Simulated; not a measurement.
**YVO4, one structure, two calculations**

Cell: a structure deposited in the COD, its atoms then relaxed with PBE in this cell.

```
Y V O
1.0
    -3.55915    3.55915    3.14465
     3.55915   -3.55915    3.14465
     3.55915    3.55915   -3.14465
Y V O
2 2 8
Direct
  0.75000 0.25000 0.50000
  0.00000 0.00000 0.00000
  0.50000 0.50000 0.00000
  0.25000 0.75000 0.50000
  0.51108 0.32595 0.18513
  0.07595 0.39082 0.31487
  0.14082 0.32595 0.81487
  0.07595 0.76108 0.68513
  0.23892 0.92405 0.31487
  0.67405 0.48892 0.81487
  0.60918 0.92405 0.68513
  0.67405 0.85918 0.18513
```

Atom numbers follow the list; atoms alike are taken as one site, whose name carries the number of the first.

First run. Level of theory: DFT, PBE, plane waves and PAW, scalar-relativistic, 420 eV cutoff, Γ-centred 5×5×5 k-points, Fermi–Dirac smearing 0.02 eV.

```json
{"site": "Y", "atom": "1", "V_zz (10²¹ V/m²)": "4.79", "η": "0.00"}
{"site": "V", "atom": "3", "V_zz (10²¹ V/m²)": "-3.84", "η": "0.00"}
{"site": "O", "atom": "5", "V_zz (10²¹ V/m²)": "1.78", "η": "0.99"}
```

Second run. The same atoms and settings, except that the functional is r2SCAN and the cutoff is 500 eV.

Task: What does the second run give?

Result: 

| site | atom | V_zz | η | change of V_zz |
| --- | --- | --- | --- | --- |
| Y | 1 | 4.76 | 0.00 | -0.03 |
| V | 3 | -3.95 | 0.00 | -0.11 |
| O | 5 | 2.02 | 0.72 | +0.24 |

The largest change of V_zz is on O, from 1.78 to 2.02. In per cent, |V_zz| changes by -1 on Y, +3 on V, +14 on O (all sites that start above 0.5). Where |V_zz| stays above 0.1, η moves most on O, from 0.99 to 0.72.

Without spin–orbit coupling (the program notes it for Y) the gradients can shift by some per cent, and by up to a factor of two, as the program warns.
For the second run: The largest force is 0.4 eV/Å, so the atoms aren't at the calculated equilibrium and relaxing them would move these values.

Run times: of two timed runs behind this (inputs of 12 atoms), the shorter took 25 s of wall time and the longer 29 s, on one thread of Arm Neoverse V2. Launch command: `dft run input.yaml --threads 1 --pin off --max-ram 2560MiB --backend cpu --events-out ev --progress --plain --runs-dir out`. The hosts were shared, so the times are rough. The program was a development build.
